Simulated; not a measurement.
PdPt: a run of the program with trial settings.

```yaml
crystal:
  lattice:
    - [1.4060840391, 0.8118029985, 4.6351402705]
    - [-1.4060840391, 0.8118029985, 4.6351402705]
    - [0.0, -1.6236059969, 4.6351402705]
  atoms:
    - { symbol: Pd, position: [0.0, 0.0, 0.0] }
    - { symbol: Pt, position: [0.5, 0.5, 0.5] }
basis:
  ecutwfc: "22 Ry"
kpoints:
  mp_grid: { grid: [6, 6, 6] }
hamiltonian:
  xc: pbe
scf:
  occupations: { method: cold, width: 0.0074 }
output:
  forces: false
  stress: false
  eigenvalues: true
```

Command:

```bash
dft run input.yaml --threads 1 --pin off --max-ram 1331MiB --backend cpu --events-out ev --progress --plain --runs-dir out
```

Output, shortened (HF is the Harris–Foulkes energy, dr2 the density residual in eV):

```text
Warning: basis.ecutwfc = 299.3252 eV is below the records' recommended 420 eV, and the density's cutoff is lower with it unless basis.ecutrho_ratio is high enough to keep the records' density cutoff: compare with a run at a higher cutoff
basis.fft_grid_basis auto: the FFT boxes are laid along the combinations [[1, 0, -1], [0, 1, -1], [0, 0, 1]] of the cell's own vectors, 2.812, 2.812 and 4.911 Å long. The dense box has 16×16×30 points. Along the cell's own vectors, as sized, it would have 30×30×30, 3.52 times as many. Of the 12 symmetry operations that the crystal satisfies within crystal.symmetry.tolerance (time reversal apart …
Pseudopotential: Pd, paw, valence charge 18, recommended cutoff 420 eV (normal)
Pseudopotential: Pt, paw, valence charge 18, recommended cutoff 420 eV (normal)
Crystal: 2 atoms, lattice volume = 31.745 Å³
Basis set: ecut = 299.3252 eV, 349 PW (Γ), FFT grids on a1−a3, a2−a3, a3
Bands: 22, of which v1, the nominal top of the filled ones, is band 18 counted from 1 (17 counted from 0)
Symmetry: 12 space group operations
Space group: R-3m (ITA 166), of the structure as read, at distance tolerance 3.2e-5 Å
k-points: 32 of 216
Initial density: superposition of atomic densities, corrected by the library's trained network
SCF iter   1: HF=-19495.663199 eV  Δρ=1.50e-2  dr2=5.97e-2
SCF iter   2: HF=-19495.658709 eV  S|Δr|=    0.00e0  Δρ=7.02e-3  dr2=6.15e-3
SCF iter   3: HF=-19495.658108 eV  S|Δr|=    0.00e0  Δρ=3.27e-3  dr2=4.06e-3
SCF iter   4: HF=-19495.657997 eV  S|Δr|=    0.00e0  Δρ=1.53e-3  dr2=1.27e-3
   ...
SCF iter   8: HF=-19495.657846 eV  S|Δr|=    0.00e0  Δρ=3.55e-5  dr2=1.79e-7
SCF iter   9: HF=-19495.657845 eV  S|Δr|=    0.00e0  Δρ=1.89e-5  dr2=1.15e-7
SCF iter  10: F=-19495.657845 eV  HF=-19495.657845 eV  S|Δr|=    0.00e0  Δρ=6.09e-6  dr2=1.12e-8
SCF 1 converged in 10 iterations: F = -19495.657845 eV  dr2 = 1.12e-8
SCF converged after 10 iterations
Stability not checked: this state was not tested for a lower state beside it, because cold or Methfessel-Paxton smearing, or corrected tetrahedra, fill the levels in a way that the test cannot read (fill_not_monotonic; see scf.lower_state_search)
Free energy (F): -19495.657845 eV
E sigma→0 (E₀):  -19495.657747 eV
Entropy (-TS):   -0.000294 eV (-0.147 meV/atom)
Fermi energy:    19.763108 eV
```

The inputs are trials, many of them unsound on purpose. Their numbers show the effect of the settings and aren't properties of the material.

Of two timed runs behind this (PBE single point; inputs of 2 atoms), the shorter needed 2.1 s of wall time and the longer 6.4 s, on one thread (processor not recorded). The program was a development build.
